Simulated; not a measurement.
# TiNi (Pm-3m): further runs

Aim: see how the results for TiNi move with the level of theory and the settings. Levels: LDA, PBE. Tasks: elastic constants.

All numbers are computed with an electronic-structure code; they aren't measurements. Logs are shortened: lines on timing, memory, paths and dates and some standing lists are left out, and cuts for length are marked.

### Step 1. The structure

Symmetry: Pm-3m, No. 221, cubic system. Conventional cell: a = 2.988 Å, b = 2.988 Å, c = 2.988 Å, α = 90.00°, β = 90.00°, γ = 90.00°. Around Ni (site symmetry m-3m) lie 8 Ti at 2.59 Å. Ti (site symmetry m-3m) is surrounded by 8 Ni at 2.59 Å.

The cell comes from a database or a generator and needn't be the stable form of this composition.

### Step 2. Elastic constants, LDA, collinear spin, ferromagnetic start

Contents of input.yaml:

```yaml
crystal:
  lattice:
    - [2.98806613, 0.0, 0.0]
    - [0.0, 2.98806613, 0.0]
    - [0.0, 0.0, 2.98806613]
  atoms:
    - { symbol: Ni, position: [0.0, 0.0, 0.0], spin: 1.0 }
    - { symbol: Ti, position: [0.5, 0.5, 0.5], spin: 1.0 }
hamiltonian:
  xc: lda
  pseudopotentials: { kind: paw }
magnetization:
  spin_polarized: true
kpoints:
  mp_grid: { grid: [7, 7, 7] }
scf:
  occupations: { method: fermi_dirac, width: 0.05 }
output:
  forces: true
  stress: true
elastic:
  mode: clamped_ion
  stencil: two_point
```

Potentials or basis: built-in PAW.

Launch:

```
$ dft run input.yaml --threads 2 --pin off --max-ram 5632MiB --backend cpu --events-out ev --progress --plain --runs-dir out
```

What it wrote:

```text
Warning: RAYON_NUM_THREADS=2 ignored (pool sized by the plan → 2); use --threads N
Engine: dft, x86_64-unknown-linux-gnu
Pseudopotentials: kind: paw
Pseudopotential: Ni, paw, valence charge 18, recommended cutoff 420 eV (normal), Ni.paw
Pseudopotential: Ti, paw, valence charge 12, recommended cutoff 420 eV (normal), Ti.paw
Functional definition: SPW92
  exchange = slater_x
  correlation = pw_c
Crystal: 2 atoms, lattice volume = 26.679 Å³
Basis set: ecut = 420 eV, 485 PW (Γ)
Bands: 20, of which v1, the nominal top of the filled ones, is band 15 counted from 1 (14 counted from 0)
Symmetry: 48 space group operations
Space group: Pm-3m (ITA 221), of the structure as read, at distance tolerance 3.0e-5 Å
Magnetic group: BNS 221.92 (UNI 1594), of the structure as read, at distance tolerance 3.0e-5 Å
k-points: 20 of 343
Non-local potential: Ni, projectors of the file, l = 0: 3, l = 1: 2, l = 2: 3, l = 3: 1
Non-local potential: Ti, projectors of the file, l = 0: 3, l = 1: 2, l = 2: 3, l = 3: 1
PAW form: soft (Blöchl's): semilocal exchange-correlation on the pseudo side does not see the compensation charge
PAW frozen core: Ni, regenerated for the run's functional, and the local potential with it (the file was generated under x = pbe(κ = 0.804, μ = 0.2195149727645171), c = pbe(β = 0.06672455060314922))
PAW frozen core: Ti, regenerated for the run's functional, and the local potential with it (the file was generated under x = pbe(κ = 0.804, μ = 0.2195149727645171), c = pbe(β = 0.06672455060314922))
PAW one-centre angular grid: Ni, 590 points (default); XC on 64 Gauss nodes
PAW one-centre angular grid: Ti, 590 points (default); XC on 64 Gauss nodes
Initial density: superposition of atomic densities (chi_scale 0.1, normalization cell)
Starting moments: Σ|m| = 2 μB on 2 of 2 sites
Initial wavefunctions: pseudopotential atomic-orbital guess
Functional: x = slater, c = lda
SCF 1 converged in 12 iterations: F = -8224.428917 eV  dr2 = 7.26e-12
Bands: 19, of which v1, the nominal top of the filled ones, is band 15 counted from 1 (14 counted from 0)
Initial density: read from a saved state, or passed on in memory by an earlier SCF of this step, an earlier step, the calling program or the single point that the run made first
Stability of the state it starts from, as read at its close in the collinear treatment: not read negative (Ritz values of 1 − χ₀K, real part plus size of imaginary part, from 0.67 to 0.74, by its mixing steps under the symmetry group of the SCF that read it); its run was given moments
iter 1 solved again at ethr=1.32e-9 eV; its pass at ethr=3.10e-3 eV (dr2=3.96e-7 eV) is discarded
SCF iter   1: F=—  HF=-8224.428917 eV  |F-HF|=—  |Δ(HF+E_count)|=         —  Δρ=1.50e-7 (↑1.50e-7 ↓1.50e-7)  dr2=2.16e-11  dr2_m=0.00e0  M=0.000 μB ∫|m|=0.000 μB  β_m=0.30  ethr=1.32e-9  ⟨swp⟩=4.0  Hψ=2747  notcnv=0
preconditioner: auto → none  [metal: Δε(μ)=0.131 eV  Ē_g=4.055 eV  σ=0.050 eV  W_gap=0.49  n_scr=6 (ndim 8)  ℏωp=26.9 eV  f_vac=0.000  D(μ)=2.32/eV (n_scr^D=26)]
SCF iter   2: F=—  HF=-8224.428917 eV  |F-HF|=—  |Δ(HF+E_count)|=  2.95e-10  Δρ=5.61e-7 (↑5.61e-7 ↓5.61e-7)  dr2=2.80e-10  dr2_m=0.00e0  M=0.000 μB ∫|m|=0.000 μB  β_m=0.30  ethr=7.19e-14 (applied; sched 1.00e-12)  ⟨swp⟩=2.9  Hψ=918  notcnv=0
SCF iter   3: F=—  HF=-8224.428917 eV  |F-HF|=—  |Δ(HF+E_count)|=  2.36e-11  Δρ=7.59e-8 (↑7.59e-8 ↓7.59e-8)  dr2=3.96e-12  dr2_m=0.00e0  M=0.000 μB ∫|m|=0.000 μB  β_m=0.62  ethr=9.33e-13 (applied; sched 1.00e-12)  ⟨swp⟩=1.0  Hψ=380  notcnv=0
SCF iter   4: F=—  HF=-8224.428917 eV  |F-HF|=—  |Δ(HF+E_count)|=  1.82e-12  Δρ=2.56e-8 (↑2.56e-8 ↓2.56e-8)  dr2=3.74e-13  dr2_m=0.00e0  M=0.000 μB ∫|m|=0.000 μB  β_m=0.54  ethr=1.32e-14 (applied; sched 1.00e-12)  ⟨swp⟩=2.0  Hψ=483  notcnv=0
SCF iter   5: F=-8224.428917 eV  HF=-8224.428917 eV  |F-HF|=1.82e-12  |Δ(HF+E_count)|=    0.00e0  Δρ=4.27e-9 (↑4.27e-9 ↓4.27e-9)  dr2=1.96e-14  dr2_m=0.00e0  M=0.000 μB ∫|m|=0.000 μB  ethr=1.00e-12  ⟨swp⟩=4.0  Hψ=1253  notcnv=0
SCF 2 converged in 5 iterations: F = -8224.428917 eV  dr2 = 1.96e-14
Crystal: 2 atoms, lattice volume = 26.626 Å³
Symmetry: 16 space group operations
k-points: 40 of 343
Initial density: handed on by an earlier stage of this run
Initial wavefunctions: those handed on with the density
iter 1 solved again at ethr=2.39e-7 eV; its pass at ethr=3.10e-3 eV (dr2=7.18e-5 eV) is discarded
SCF iter   1: F=—  HF=-8224.431813 eV  |F-HF|=—  |Δ(HF+E_count)|=         —  Δρ=3.13e-4 (↑3.13e-4 ↓3.13e-4)  dr2=7.18e-5  dr2_m=0.00e0  M=0.000 μB ∫|m|=0.000 μB  β_m=0.30  ethr=2.39e-7  ⟨swp⟩=2.1  Hψ=3755  notcnv=0
preconditioner: auto → none  [metal: Δε(μ)=0.122 eV  Ē_g=4.064 eV  σ=0.050 eV  W_gap=0.46  n_scr=6 (ndim 8)  ℏωp=26.9 eV  f_vac=0.000  D(μ)=2.31/eV (n_scr^D=26)]
SCF iter   2: F=—  HF=-8224.431838 eV  |F-HF|=—  |Δ(HF+E_count)|=   2.50e-5  Δρ=7.07e-4 (↑7.07e-4 ↓7.07e-4)  dr2=4.61e-4  dr2_m=0.00e0  M=0.000 μB ∫|m|=0.000 μB  β_m=0.20  ethr=2.39e-7  ⟨swp⟩=2.0  Hψ=1035  notcnv=0  recentre
SCF iter   3: F=—  HF=-8224.431804 eV  |F-HF|=—  |Δ(HF+E_count)|=   3.35e-5  Δρ=1.22e-4 (↑1.22e-4 ↓1.22e-4)  dr2=1.00e-5  dr2_m=0.00e0  M=0.000 μB ∫|m|=0.000 μB  β_m=0.25  ethr=2.39e-7  ⟨swp⟩=2.0  Hψ=1020  notcnv=0
SCF iter   4: F=—  HF=-8224.431800 eV  |F-HF|=—  |Δ(HF+E_count)|=   4.29e-6  Δρ=2.50e-5 (↑2.50e-5 ↓2.50e-5)  dr2=2.08e-7  dr2_m=0.00e0  M=0.000 μB ∫|m|=0.000 μB  β_m=0.34  ethr=3.34e-8  ⟨swp⟩=2.3  Hψ=994  notcnv=0
SCF iter   5: F=—  HF=-8224.431802 eV  |F-HF|=—  |Δ(HF+E_count)|=   2.54e-6  Δρ=7.48e-6 (↑7.48e-6 ↓7.48e-6)  dr2=2.02e-8  dr2_m=0.00e0  M=0.000 μB ∫|m|=0.000 μB  β_m=0.49  ethr=6.93e-10  ⟨swp⟩=2.3  Hψ=1331  notcnv=0
SCF iter   6: F=—  HF=-8224.431802 eV  |F-HF|=—  |Δ(HF+E_count)|=   1.10e-8  Δρ=6.54e-6 (↑6.54e-6 ↓6.54e-6)  dr2=2.98e-8  dr2_m=0.00e0  M=0.000 μB ∫|m|=0.000 μB  β_m=0.59  ethr=6.74e-11  ⟨swp⟩=2.0  Hψ=1152  notcnv=0
SCF iter   7: F=—  HF=-8224.431802 eV  |F-HF|=—  |Δ(HF+E_count)|=   1.17e-9  Δρ=2.27e-6 (↑2.27e-6 ↓2.27e-6)  dr2=4.58e-9  dr2_m=0.00e0  M=0.000 μB ∫|m|=0.000 μB  β_m=0.66  ethr=6.74e-11  ⟨swp⟩=1.1  Hψ=762  notcnv=0
SCF iter   8: F=—  HF=-8224.431802 eV  |F-HF|=—  |Δ(HF+E_count)|=  3.09e-10  Δρ=1.94e-7 (↑1.94e-7 ↓1.94e-7)  dr2=3.12e-11  dr2_m=0.00e0  M=0.000 μB ∫|m|=0.000 μB  β_m=0.68  ethr=1.53e-11  ⟨swp⟩=1.0  Hψ=760  notcnv=0
SCF iter   9: F=—  HF=-8224.431802 eV  |F-HF|=—  |Δ(HF+E_count)|=  1.82e-12  Δρ=1.26e-8 (↑1.26e-8 ↓1.26e-8)  dr2=1.17e-13  dr2_m=0.00e0  M=0.000 μB ∫|m|=0.000 μB  β_m=0.78  ethr=1.04e-13 (applied; sched 1.00e-12)  ⟨swp⟩=1.5  Hψ=866  notcnv=0
[... 28 lines left out ...]
SCF iter   9: F=-8224.428897 eV  HF=-8224.428897 eV  |F-HF|=1.82e-12  |Δ(HF+E_count)|=  3.64e-12  Δρ=2.96e-9 (↑2.96e-9 ↓2.96e-9)  dr2=4.32e-15  dr2_m=0.00e0  M=0.000 μB ∫|m|=0.000 μB  ethr=1.00e-12  ⟨swp⟩=4.0  Hψ=3958  notcnv=0
SCF 5 converged in 9 iterations: F = -8224.428897 eV  dr2 = 4.32e-15
iter 1 solved again at ethr=1.61e-11 eV; its pass at ethr=3.10e-3 eV (dr2=4.83e-9 eV) is discarded
SCF iter   1: F=—  HF=-8224.428897 eV  |F-HF|=—  |Δ(HF+E_count)|=         —  Δρ=2.82e-6 (↑2.82e-6 ↓2.82e-6)  dr2=4.71e-9  dr2_m=0.00e0  M=0.000 μB ∫|m|=0.000 μB  β_m=0.30  ethr=1.61e-11  ⟨swp⟩=2.3  Hψ=5824  notcnv=0
SCF iter   2: F=—  HF=-8224.428897 eV  |F-HF|=—  |Δ(HF+E_count)|=  2.82e-10  Δρ=3.56e-6 (↑3.56e-6 ↓3.56e-6)  dr2=8.24e-9  dr2_m=0.00e0  M=0.000 μB ∫|m|=0.000 μB  β_m=0.43  ethr=1.57e-11  ⟨swp⟩=1.8  Hψ=1483  notcnv=0
SCF iter   3: F=—  HF=-8224.428897 eV  |F-HF|=—  |Δ(HF+E_count)|=   5.57e-9  Δρ=9.11e-6 (↑9.11e-6 ↓9.11e-6)  dr2=8.05e-8  dr2_m=0.00e0  M=0.000 μB ∫|m|=0.000 μB  β_m=0.28  ethr=1.57e-11  ⟨swp⟩=2.2  Hψ=2018  notcnv=0  recentre
SCF iter   4: F=—  HF=-8224.428897 eV  |F-HF|=—  |Δ(HF+E_count)|=   6.09e-9  Δρ=8.47e-7 (↑8.47e-7 ↓8.47e-7)  dr2=4.66e-10  dr2_m=0.00e0  M=0.000 μB ∫|m|=0.000 μB  β_m=0.31  ethr=1.57e-11  ⟨swp⟩=2.0  Hψ=1714  notcnv=0
SCF iter   5: F=—  HF=-8224.428897 eV  |F-HF|=—  |Δ(HF+E_count)|=  1.82e-11  Δρ=1.75e-7 (↑1.75e-7 ↓1.75e-7)  dr2=8.68e-12  dr2_m=0.00e0  M=0.000 μB ∫|m|=0.000 μB  β_m=0.48  ethr=1.55e-12  ⟨swp⟩=1.0  Hψ=1216  notcnv=0
SCF iter   6: F=—  HF=-8224.428897 eV  |F-HF|=—  |Δ(HF+E_count)|=  1.82e-12  Δρ=1.72e-8 (↑1.72e-8 ↓1.72e-8)  dr2=1.38e-13  dr2_m=0.00e0  M=0.000 μB ∫|m|=0.000 μB  β_m=0.56  ethr=2.89e-14 (applied; sched 1.00e-12)  ⟨swp⟩=2.2  Hψ=1823  notcnv=0
SCF iter   7: F=-8224.428897 eV  HF=-8224.428897 eV  |F-HF|=1.82e-12  |Δ(HF+E_count)|=    0.00e0  Δρ=6.56e-9 (↑6.56e-9 ↓6.56e-9)  dr2=2.45e-14  dr2_m=0.00e0  M=0.000 μB ∫|m|=0.000 μB  ethr=1.00e-12  ⟨swp⟩=3.6  Hψ=3566  notcnv=0
SCF 6 converged in 7 iterations: F = -8224.428897 eV  dr2 = 2.45e-14
SCF converged after 5 iterations
Magnetization: 0.0000 μB (15.0000 up, 15.0000 down)
Absolute magnetization: 0.0000 μB (∫|ρ↑−ρ↓|)
Spin contamination: 0.0000 ħ² per cell (⟨S²⟩ above its minimum at these occupations)
Per-site moments (μB) at R_I (Å): [(0.0, 1.0674432354167402), (0.0, 1.0674432354167402)]
Free energy (F): -8224.428917 eV
Harris-Foulkes:  -8224.428917 eV  (|F-HF|=1.82e-12)
Internal energy: -8224.409646 eV  (E = F + TS)
E sigma→0 (E₀):  -8224.419281 eV
Entropy (-TS):   -0.019271 eV (-9.636 meV/atom)
Fermi energy:    16.128554 eV
--- Per-component energies (eV) ---
  E_band       = -450.734437
  E_kinetic    = 556.855504
  E_local      = -4577.314380  (includes V_loc(G=0)·N_el)
  E_nonlocal   = 647.750014
  E_hartree    = 1924.605974
  E_xc         = -182.221942
  E_vxc        = -232.412167  (∫ρ·V_xc dr)
  E_paw        = -2560.596539  (= ΣΔE_a)
  E_vpaw       = -694.825890  (= ΣTr[D̂ρ^β])
  E_aug_tail   = 0.000534  (compensation charges beyond the density's cutoff)
  E_ewald      = -4034.248881
  E_core_change = 0.760071  (= ΣΔE_core)
  E_smearing   = -0.019271  (= −TS)
  E_closure    = 0.000000  (closes the sum)
  Σ components = -8224.428917   (vs F -8224.428917, Δ=0.00e0)
--- Forces (eV/Å), atoms counted from 1 ---
  atom   1  Ni    -0.00000000    -0.00000000     0.00000000
  atom   2  Ti     0.00000000    -0.00000000    -0.00000000
  max |Σ_I F_I| component: 2.05e-29 eV/Å
--- Stress (GPa, compression-positive) ---
       -8.892740      -0.000000       0.000000
        0.000000      -8.892740       0.000000
        0.000000       0.000000      -8.892740
  P = ⅓ Tr σ = -8.8927 GPa (-88.927 kbar)
--- Band table (eV; the first three rows and the last of 40) ---
  k-point 0 ↑: bands = ["-86.6107", "-47.4257", "-47.4257", "-47.4257", "-40.4475", "-16.8569", "-16.8569", "-16.8569", "8.3062", "12.1973", "12.1973", "14.1008", "14.1008", "14.1008", "16.5506", "16.5506", "18.7088", "18.7088", "18.7088"]
  k-point 1 ↑: bands = ["-86.6105", "-47.4287", "-47.4254", "-47.4254", "-40.4409", "-16.9158", "-16.8526", "-16.8526", "8.7030", "12.3553", "12.3565", "14.0756", "14.0756", "14.1556", "16.3838", "16.6050", "18.2264", "18.2264", "18.6430"]
  k-point 2 ↑: bands = ["-86.6102", "-47.4354", "-47.4249", "-47.4249", "-40.4261", "-17.0462", "-16.8429", "-16.8429", "9.8089", "12.6553", "12.7818", "14.0287", "14.0287", "14.2852", "15.9371", "16.4707", "17.3721", "17.3721", "18.4887"]
  k-point 19 ↓: bands = ["-86.6083", "-47.4369", "-47.4369", "-47.4369", "-40.3581", "-17.0755", "-17.0749", "-17.0749", "13.1223", "13.2712", "13.2712", "13.8146", "13.8826", "13.8826", "15.0742", "15.0742", "18.9514", "18.9514", "22.1331"]
--- Elastic constants: 2 strain directions × 2 members + reference (group order 48) ---
  dense FFT box of the reference and of every strained cell: 24×24×24
  strains applied: 11, 23; error gains: componentwise 1.00 (the most a stress slope's error grows in a printed constant), spectral 1.73 (1 for all six strains in a standard setting)
  C = ∂σ_k/∂η_j (tension-positive GPa; Voigt order 11 22 33 23 13 12):
       215.732    120.760    120.760     -0.000     -0.000     -0.000
       120.760    215.732    120.760     -0.000     -0.000     -0.000
       120.760    120.760    215.732     -0.000     -0.000     -0.000
        -0.000     -0.000     -0.000     43.588      0.000      0.000
        -0.000     -0.000      0.000      0.000     43.588      0.000
         0.000     -0.000     -0.000      0.000      0.000     43.588
  reference stress σ⁰ (GPa):      8.893      8.893      8.893     -0.000     -0.000      0.000
  C* (energy form; C + prestress term) asymmetry max|C*_kj − C*_jk| = 5.684e-14 GPa — a small one proves nothing (zero by symmetry where the batch's group is 432, −43m or m−3m); a large one is finite-difference/SCF noise where every solve meets its electron count
  moduli (Voigt/Reuss/Hill, GPa): K = 152.42/152.42/152.42   G = 45.15/45.07/45.11   E = 123.17   ν = 0.365
  mechanically stable: yes (min eigenvalue of sym C = 43.59 GPa)
  strain η (Voigt 11):  stress-route row diagonal C_11 = 215.73 GPa, energy-path curvature d²(F+E_count+ΔE)/dδ²/Ω₀ = 215.88 GPa
         δ    σ_11 (GPa)             F (eV)   n_scf  n_hpsi   n_pw
    -2.000e-3       8.4593       -8224.4318025      11   16851    528
     2.000e-3       9.3222       -8224.4258749       8   12614    532
  strain η (Voigt 23):  stress-route row diagonal C_44 = 43.59 GPa, energy-path curvature d²(F+E_count+ΔE)/dδ²/Ω₀ = 39.55 GPa
         δ    σ_23 (GPa)             F (eV)   n_scf  n_hpsi   n_pw
    -2.000e-3      -0.0872       -8224.4288972       9   21448    528
     2.000e-3       0.0872       -8224.4288972       7   18674    528
```

Wall time 6.7 s (2 threads of Intel Xeon Platinum 8488C (Sapphire Rapids), shared host); peak memory 0.42 GiB.

Results:

| Quantity | Value |
| --- | --- |
| Free energy | -8224.4289 eV |
| Pressure | -8.9 GPa |
| Band gap on the k mesh | none (metal or under the smearing width) |
| Net moment | 0.00 μB per cell |
| Absolute moment | 0.00 μB per cell |
| Clamped-ion elastic constants C11, C12, C44 | 216, 121, 44 GPa |
| Voigt bulk modulus | 152 GPa |

Levels at points of the mesh, in eV from the Fermi level:
Spin up:
```tsv
k point	band 12	band 13	band 14	band 15	band 16	band 17
(0.00, 0.00, 0.00)	-2.03	-2.03	-2.03	0.42	0.42	2.58
```
Spin down:
```tsv
k point	band 12	band 13	band 14	band 15	band 16	band 17
(0.00, 0.00, 0.00)	-2.03	-2.03	-2.03	0.42	0.42	2.58
```

Elastic tensor in Voigt notation (GPa, ions clamped, in the Cartesian axes of the cell as first typed):
```
216 121 121   0   0   0
121 216 121   0   0   0
121 121 216   0   0   0
  0   0   0  44   0   0
  0   0   0   0  44   0
  0   0   0   0   0  44
```

Caveat: the cell is more than 3 GPa from zero pressure, which shifts response properties; elastic constants of metals need much finer meshes, so these are rough; the PAW data sets come from PBE, with cores solved anew for the run's functional, which leaves a small shift of forces and pressure.

### Step 3. Elastic constants, PBE, collinear spin, ferromagnetic start

Changes to input.yaml since step 2:

```diff
@@ -9,3 +9,3 @@
 hamiltonian:
-  xc: lda
+  xc: pbe
   pseudopotentials: { kind: paw }
@@ -21,3 +21,3 @@
 elastic:
-  mode: clamped_ion
+  mode: relaxed_ion
   stencil: two_point
```

Potentials or basis: built-in PAW.

Launch:

```
$ dft run input.yaml --threads 2 --pin off --max-ram 5632MiB --backend cpu --events-out ev --progress --plain --runs-dir out
```

It took 6.7 s on 2 threads of Intel Xeon Platinum 8488C (Sapphire Rapids), shared host; peak memory 0.43 GiB.

The run converged. Its results:

| Property | Result |
| --- | --- |
| Free energy | -8340.1264 eV |
| Pressure | 3.6 GPa |
| Band gap on the k mesh | none (metal or under the smearing width) |
| Net moment | 0.00 μB per cell |
| Absolute moment | 0.00 μB per cell |
| Elastic constants C11, C12, C44 | 243, 142, 57 GPa |
| Voigt bulk modulus | 176 GPa |

Levels at points of the mesh, in eV from the Fermi level:
Spin up:
```csv
k point,band 11,band 12,band 13,band 14,band 15,band 16,band 17,band 18
"(0.00, 0.00, 0.00)",-3.93,-2.02,-2.02,-2.02,0.43,0.43,2.58,2.58
```
Spin down:
```
           k point  band 12  band 13  band 14  band 15  band 16  band 17
(0.00, 0.00, 0.00)    -2.02    -2.02    -2.02     0.43     0.43     2.58
```

Elastic tensor in Voigt notation (GPa, in the Cartesian axes of the cell as first typed):
```
243 142 142   0   0   0
142 243 142   0   0   0
142 142 243   0   0   0
  0   0   0  57   0   0
  0   0   0   0  57   0
  0   0   0   0   0  57
```

Caveat: the cell is more than 3 GPa from zero pressure, which shifts response properties; elastic constants of metals need much finer meshes, so these are rough.
